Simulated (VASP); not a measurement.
# TiH2 (I4/mmm) in VASP: further runs, part 7 of 7

VASP 6.6.1. The steps go on from the part before.

### 108 Equation of state, PBE, 7.47 Å³/atom

INCAR reads:

```
SYSTEM = TiH2
PREC = Accurate
ENCUT = 500
EDIFF = 1E-6
ISMEAR = -1
SIGMA = 0.15
LREAL = .FALSE.
LASPH = .TRUE.
NELM = 100
ALGO = Normal
ISIF = 2
LWAVE = .FALSE.
LCHARG = .FALSE.
GGA = PE
ADDGRID = .FALSE.
```

KPOINTS reads:

```
regular mesh
0
G
  13 13 13
  0 0 0
```

POSCAR reads:

```
TiH2
1.0
   -1.6123079588      1.6123079588      2.1546251362
    1.6123079588     -1.6123079588      2.1546251362
    1.6123079588      1.6123079588     -2.1546251362
Ti H
1 2
Direct
    0.0000000000      0.0000000000      0.0000000000
    0.2500000000      0.7500000000      0.5000000000
    0.7500000000      0.2500000000      0.5000000000
```

Potentials or basis: VASP PAW PBE potentials, release 64 (Ti_sv, H).

Started as:

```sh
$ cat potpaw_PBE.64/Ti_sv/POTCAR potpaw_PBE.64/H/POTCAR > POTCAR
$ mpirun -np 1 vasp_std > vasp.out
```

Run time: 35 s. Hardware: 1 thread of AMD EPYC 7R13 (Zen 3), shared host; peak memory 0.15 GiB.

The run converged, but some of its settings lie outside the range that counts as converged, so its numbers aren't taken as properties of the crystal.

What came out:

* Free energy: -16.1193 eV
* Pressure: -4.5 GPa
* Band gap on the k mesh: none (metal or under the smearing width)

### 109 Equation of state, PBE, 7.03 Å³/atom

Changes to INCAR since step 108:

```diff
@@ -1,3 +1,3 @@
 SYSTEM = TiH2
-PREC = Accurate
+PREC = Low
 ENCUT = 500
```

KPOINTS is that of step 108.

POSCAR reads:

```
TiH2
1.0
   -1.5803726348      1.5803726348      2.1119480214
    1.5803726348     -1.5803726348      2.1119480214
    1.5803726348      1.5803726348     -2.1119480214
Ti H
1 2
Direct
    0.0000000000      0.0000000000      0.0000000000
    0.2500000000      0.7500000000      0.5000000000
    0.7500000000      0.2500000000      0.5000000000
```

Started as:

```sh
$ cat potpaw_PBE.64/Ti_sv/POTCAR potpaw_PBE.64/H/POTCAR > POTCAR
$ mpirun -np 1 vasp_std > vasp.out
```

It took 20 s on 1 thread of AMD EPYC 7R13 (Zen 3), shared host; peak memory 0.11 GiB.

These settings aren't checked as converged: the numbers below hold their error.

What came out:

```
Free energy            : -16.1232 eV
Pressure               : 3.8 GPa
Band gap on the k mesh : none (metal or under the smearing width)
```

### 110 Equation of state, PBE, 7.47 Å³/atom

INCAR is that of step 109.

KPOINTS is that of step 109.

POSCAR reads:

```
TiH2
1.0
   -1.6123079588      1.6123079588      2.1546251362
    1.6123079588     -1.6123079588      2.1546251362
    1.6123079588      1.6123079588     -2.1546251362
Ti H
1 2
Direct
    0.0000000000      0.0000000000      0.0000000000
    0.2500000000      0.7500000000      0.5000000000
    0.7500000000      0.2500000000      0.5000000000
```

Started as:

```sh
$ cat potpaw_PBE.64/Ti_sv/POTCAR potpaw_PBE.64/H/POTCAR > POTCAR
$ mpirun -np 1 vasp_std > vasp.out
```

It took 21 s on 1 thread of AMD EPYC 7R13 (Zen 3), shared host; peak memory 0.12 GiB.

The run converged, but some of its settings lie outside the range that counts as converged, so its numbers aren't taken as properties of the crystal.

Results:

```
Free energy            : -16.1212 eV
Pressure               : -4.5 GPa
Band gap on the k mesh : none (metal or under the smearing width)
```

### 111 Equation of state, PBE, 7.03 Å³/atom

Changes to INCAR since step 110:

```diff
@@ -1,3 +1,3 @@
 SYSTEM = TiH2
-PREC = Low
+PREC = Normal
 ENCUT = 500
```

KPOINTS is that of step 110.

POSCAR reads:

```
TiH2
1.0
   -1.5803726348      1.5803726348      2.1119480214
    1.5803726348     -1.5803726348      2.1119480214
    1.5803726348      1.5803726348     -2.1119480214
Ti H
1 2
Direct
    0.0000000000      0.0000000000      0.0000000000
    0.2500000000      0.7500000000      0.5000000000
    0.7500000000      0.2500000000      0.5000000000
```

Potentials or basis: VASP PAW PBE potentials, release 64 (Ti_sv, H).

Started as:

```sh
$ cat potpaw_PBE.64/Ti_sv/POTCAR potpaw_PBE.64/H/POTCAR > POTCAR
$ mpirun -np 1 vasp_std > vasp.out
```

It took 21 s on 1 thread of AMD EPYC 7R13 (Zen 3), shared host; peak memory 0.13 GiB.

These settings aren't checked as converged: the numbers below hold their error.

What came out:

```yaml
Free_energy: -16.1216 eV
Pressure: 3.7 GPa
Band_gap_on_the_k_mesh: none (metal or under the smearing width)
```

### 112 Equation of state, PBE, 7.47 Å³/atom

INCAR is that of step 111.

KPOINTS is that of step 111.

POSCAR reads:

```
TiH2
1.0
   -1.6123079588      1.6123079588      2.1546251362
    1.6123079588     -1.6123079588      2.1546251362
    1.6123079588      1.6123079588     -2.1546251362
Ti H
1 2
Direct
    0.0000000000      0.0000000000      0.0000000000
    0.2500000000      0.7500000000      0.5000000000
    0.7500000000      0.2500000000      0.5000000000
```

Started as:

```sh
$ cat potpaw_PBE.64/Ti_sv/POTCAR potpaw_PBE.64/H/POTCAR > POTCAR
$ mpirun -np 1 vasp_std > vasp.out
```

It took 21 s on 1 thread of AMD EPYC 7R13 (Zen 3), shared host; peak memory 0.13 GiB.

These settings aren't checked as converged: the numbers below hold their error.

What came out:

```yaml
Free_energy: -16.1194 eV
Pressure: -4.5 GPa
Band_gap_on_the_k_mesh: none (metal or under the smearing width)
```

### 113 Equation of state, PBE, 7.03 Å³/atom

Changes to INCAR since step 112:

```diff
@@ -1,3 +1,3 @@
 SYSTEM = TiH2
-PREC = Normal
+PREC = Accurate
 ENCUT = 500
@@ -6,3 +6,3 @@
 SIGMA = 0.15
-LREAL = .FALSE.
+LREAL = Auto
 LASPH = .TRUE.
```

KPOINTS is that of step 112.

POSCAR reads:

```
TiH2
1.0
   -1.5803726348      1.5803726348      2.1119480214
    1.5803726348     -1.5803726348      2.1119480214
    1.5803726348      1.5803726348     -2.1119480214
Ti H
1 2
Direct
    0.0000000000      0.0000000000      0.0000000000
    0.2500000000      0.7500000000      0.5000000000
    0.7500000000      0.2500000000      0.5000000000
```

Started as:

```sh
$ cat potpaw_PBE.64/Ti_sv/POTCAR potpaw_PBE.64/H/POTCAR > POTCAR
$ mpirun -np 1 vasp_std > vasp.out
```

It took 62 s on 1 thread of AMD EPYC 7R13 (Zen 3), shared host; peak memory 0.13 GiB.

The run converged, but some of its settings lie outside the range that counts as converged, so its numbers aren't taken as properties of the crystal.

Results:

* Free energy: -16.1234 eV
* Pressure: 3.6 GPa
* Band gap on the k mesh: none (metal or under the smearing width)

### 114 Equation of state, PBE, 7.47 Å³/atom

INCAR is that of step 113.

KPOINTS is that of step 113.

POSCAR reads:

```
TiH2
1.0
   -1.6123079588      1.6123079588      2.1546251362
    1.6123079588     -1.6123079588      2.1546251362
    1.6123079588      1.6123079588     -2.1546251362
Ti H
1 2
Direct
    0.0000000000      0.0000000000      0.0000000000
    0.2500000000      0.7500000000      0.5000000000
    0.7500000000      0.2500000000      0.5000000000
```

Potentials or basis: VASP PAW PBE potentials, release 64 (Ti_sv, H).

Started as:

```sh
$ cat potpaw_PBE.64/Ti_sv/POTCAR potpaw_PBE.64/H/POTCAR > POTCAR
$ mpirun -np 1 vasp_std > vasp.out
```

Wall time 58 s (1 thread of AMD EPYC 7R13 (Zen 3), shared host); peak memory 0.13 GiB.

The run converged, but some of its settings lie outside the range that counts as converged, so its numbers aren't taken as properties of the crystal.

What came out:

```yaml
Free_energy: -16.1209 eV
Pressure: -4.4 GPa
Band_gap_on_the_k_mesh: none (metal or under the smearing width)
```

### 115 Equation of state, PBE, 7.03 Å³/atom

Changes to INCAR since step 114:

```diff
@@ -3,6 +3,6 @@
 ENCUT = 500
-EDIFF = 1E-6
+EDIFF = 1E-4
 ISMEAR = -1
 SIGMA = 0.15
-LREAL = Auto
+LREAL = .FALSE.
 LASPH = .TRUE.
```

KPOINTS is that of step 114.

POSCAR reads:

```
TiH2
1.0
   -1.5803726348      1.5803726348      2.1119480214
    1.5803726348     -1.5803726348      2.1119480214
    1.5803726348      1.5803726348     -2.1119480214
Ti H
1 2
Direct
    0.0000000000      0.0000000000      0.0000000000
    0.2500000000      0.7500000000      0.5000000000
    0.7500000000      0.2500000000      0.5000000000
```

Started as:

```sh
$ cat potpaw_PBE.64/Ti_sv/POTCAR potpaw_PBE.64/H/POTCAR > POTCAR
$ mpirun -np 1 vasp_std > vasp.out
```

Run time: 28 s. Hardware: 1 thread of AMD EPYC 7R13 (Zen 3), shared host; peak memory 0.14 GiB.

The run converged, but some of its settings lie outside the range that counts as converged, so its numbers aren't taken as properties of the crystal.

What came out:

| Item | Value |
| --- | --- |
| Free energy | -16.1216 eV |
| Pressure | 3.3 GPa |
| Band gap on the k mesh | none (metal or under the smearing width) |

### 116 Equation of state, PBE, 7.47 Å³/atom

INCAR is that of step 115.

KPOINTS is that of step 115.

POSCAR reads:

```
TiH2
1.0
   -1.6123079588      1.6123079588      2.1546251362
    1.6123079588     -1.6123079588      2.1546251362
    1.6123079588      1.6123079588     -2.1546251362
Ti H
1 2
Direct
    0.0000000000      0.0000000000      0.0000000000
    0.2500000000      0.7500000000      0.5000000000
    0.7500000000      0.2500000000      0.5000000000
```

Started as:

```sh
$ cat potpaw_PBE.64/Ti_sv/POTCAR potpaw_PBE.64/H/POTCAR > POTCAR
$ mpirun -np 1 vasp_std > vasp.out
```

It took 28 s on 1 thread of AMD EPYC 7R13 (Zen 3), shared host; peak memory 0.15 GiB.

The run converged, but some of its settings lie outside the range that counts as converged, so its numbers aren't taken as properties of the crystal.

Results:

```
Free energy            : -16.1193 eV
Pressure               : -4.9 GPa
Band gap on the k mesh : none (metal or under the smearing width)
```

### 117 Equation of state, PBE, 7.03 Å³/atom

Changes to INCAR since step 116:

```diff
@@ -2,4 +2,4 @@
 PREC = Accurate
-ENCUT = 500
-EDIFF = 1E-4
+ENCUT = 400
+EDIFF = 1E-6
 ISMEAR = -1
```

KPOINTS reads:

```
regular mesh
0
G
  15 15 15
  0 0 0
```

POSCAR reads:

```
TiH2
1.0
   -1.5803726348      1.5803726348      2.1119480214
    1.5803726348     -1.5803726348      2.1119480214
    1.5803726348      1.5803726348     -2.1119480214
Ti H
1 2
Direct
    0.0000000000      0.0000000000      0.0000000000
    0.2500000000      0.7500000000      0.5000000000
    0.7500000000      0.2500000000      0.5000000000
```

Potentials or basis: VASP PAW PBE potentials, release 64 (Ti_sv, H).

Started as:

```sh
$ cat potpaw_PBE.64/Ti_sv/POTCAR potpaw_PBE.64/H/POTCAR > POTCAR
$ mpirun -np 1 vasp_std > vasp.out
```

Run time: 30 s. Hardware: 1 thread of AMD EPYC 7R13 (Zen 3), shared host; peak memory 0.13 GiB.

The run converged, but some of its settings lie outside the range that counts as converged, so its numbers aren't taken as properties of the crystal.

What came out:

```
Free energy            : -16.1069 eV
Pressure               : 2.7 GPa
Band gap on the k mesh : none (metal or under the smearing width)
```

### 118 Equation of state, PBE, 7.47 Å³/atom

INCAR is that of step 117.

KPOINTS is that of step 117.

POSCAR reads:

```
TiH2
1.0
   -1.6123079588      1.6123079588      2.1546251362
    1.6123079588     -1.6123079588      2.1546251362
    1.6123079588      1.6123079588     -2.1546251362
Ti H
1 2
Direct
    0.0000000000      0.0000000000      0.0000000000
    0.2500000000      0.7500000000      0.5000000000
    0.7500000000      0.2500000000      0.5000000000
```

Started as:

```sh
$ cat potpaw_PBE.64/Ti_sv/POTCAR potpaw_PBE.64/H/POTCAR > POTCAR
$ mpirun -np 1 vasp_std > vasp.out
```

Run time: 32 s. Hardware: 1 thread of AMD EPYC 7R13 (Zen 3), shared host; peak memory 0.14 GiB.

The run converged, but some of its settings lie outside the range that counts as converged, so its numbers aren't taken as properties of the crystal.

What came out:

```yaml
Free_energy: -16.1067 eV
Pressure: -5.4 GPa
Band_gap_on_the_k_mesh: none (metal or under the smearing width)
```

### 119 Equation of state, PBE, 7.03 Å³/atom

Changes to INCAR since step 118:

```diff
@@ -2,3 +2,3 @@
 PREC = Accurate
-ENCUT = 400
+ENCUT = 600
 EDIFF = 1E-6
```

KPOINTS reads:

```
regular mesh
0
G
  13 13 13
  0 0 0
```

POSCAR reads:

```
TiH2
1.0
   -1.5803726348      1.5803726348      2.1119480214
    1.5803726348     -1.5803726348      2.1119480214
    1.5803726348      1.5803726348     -2.1119480214
Ti H
1 2
Direct
    0.0000000000      0.0000000000      0.0000000000
    0.2500000000      0.7500000000      0.5000000000
    0.7500000000      0.2500000000      0.5000000000
```

Started as:

```sh
$ cat potpaw_PBE.64/Ti_sv/POTCAR potpaw_PBE.64/H/POTCAR > POTCAR
$ mpirun -np 1 vasp_std > vasp.out
```

Run time: 53 s. Hardware: 1 thread of AMD EPYC 7R13 (Zen 3), shared host; peak memory 0.17 GiB.

These settings aren't checked as converged: the numbers below hold their error.

What came out:

* Free energy: -16.1238 eV
* Pressure: 3.9 GPa
* Band gap on the k mesh: none (metal or under the smearing width)

### 120 Equation of state, PBE, 7.47 Å³/atom

INCAR is that of step 119.

KPOINTS is that of step 119.

POSCAR reads:

```
TiH2
1.0
   -1.6123079588      1.6123079588      2.1546251362
    1.6123079588     -1.6123079588      2.1546251362
    1.6123079588      1.6123079588     -2.1546251362
Ti H
1 2
Direct
    0.0000000000      0.0000000000      0.0000000000
    0.2500000000      0.7500000000      0.5000000000
    0.7500000000      0.2500000000      0.5000000000
```

Potentials or basis: VASP PAW PBE potentials, release 64 (Ti_sv, H).

Started as:

```sh
$ cat potpaw_PBE.64/Ti_sv/POTCAR potpaw_PBE.64/H/POTCAR > POTCAR
$ mpirun -np 1 vasp_std > vasp.out
```

Wall time 54 s (1 thread of AMD EPYC 7R13 (Zen 3), shared host); peak memory 0.18 GiB.

The run converged, but some of its settings lie outside the range that counts as converged, so its numbers aren't taken as properties of the crystal.

What came out:

* Free energy: -16.1214 eV
* Pressure: -4.3 GPa
* Band gap on the k mesh: none (metal or under the smearing width)

### 121 Equation of state, PBE, 7.03 Å³/atom

Changes to INCAR since step 120:

```diff
@@ -2,3 +2,3 @@
 PREC = Accurate
-ENCUT = 600
+ENCUT = 500
 EDIFF = 1E-6
```

KPOINTS reads:

```
regular mesh
0
G
  15 15 15
  0 0 0
```

POSCAR reads:

```
TiH2
1.0
   -1.5803726348      1.5803726348      2.1119480214
    1.5803726348     -1.5803726348      2.1119480214
    1.5803726348      1.5803726348     -2.1119480214
Ti H
1 2
Direct
    0.0000000000      0.0000000000      0.0000000000
    0.2500000000      0.7500000000      0.5000000000
    0.7500000000      0.2500000000      0.5000000000
```

Started as:

```sh
$ cat potpaw_PBE.64/Ti_sv/POTCAR potpaw_PBE.64/H/POTCAR > POTCAR
$ mpirun -np 1 vasp_std > vasp.out
```

Run time: 49 s. Hardware: 1 thread of AMD EPYC 7R13 (Zen 3), shared host; peak memory 0.16 GiB.

These settings aren't checked as converged: the numbers below hold their error.

What came out:

| Quantity | Value |
| --- | --- |
| Free energy | -16.1217 eV |
| Pressure | 3.7 GPa |
| Band gap on the k mesh | none (metal or under the smearing width) |

### 122 Equation of state, PBE, 7.47 Å³/atom

INCAR is that of step 121.

KPOINTS is that of step 121.

POSCAR reads:

```
TiH2
1.0
   -1.6123079588      1.6123079588      2.1546251362
    1.6123079588     -1.6123079588      2.1546251362
    1.6123079588      1.6123079588     -2.1546251362
Ti H
1 2
Direct
    0.0000000000      0.0000000000      0.0000000000
    0.2500000000      0.7500000000      0.5000000000
    0.7500000000      0.2500000000      0.5000000000
```

Started as:

```sh
$ cat potpaw_PBE.64/Ti_sv/POTCAR potpaw_PBE.64/H/POTCAR > POTCAR
$ mpirun -np 1 vasp_std > vasp.out
```

It took 69 s on 1 thread of AMD EPYC 7R13 (Zen 3), shared host; peak memory 0.17 GiB.

The run converged, but some of its settings lie outside the range that counts as converged, so its numbers aren't taken as properties of the crystal.

Results:

```
Free energy            : -16.1194 eV
Pressure               : -4.5 GPa
Band gap on the k mesh : none (metal or under the smearing width)
```
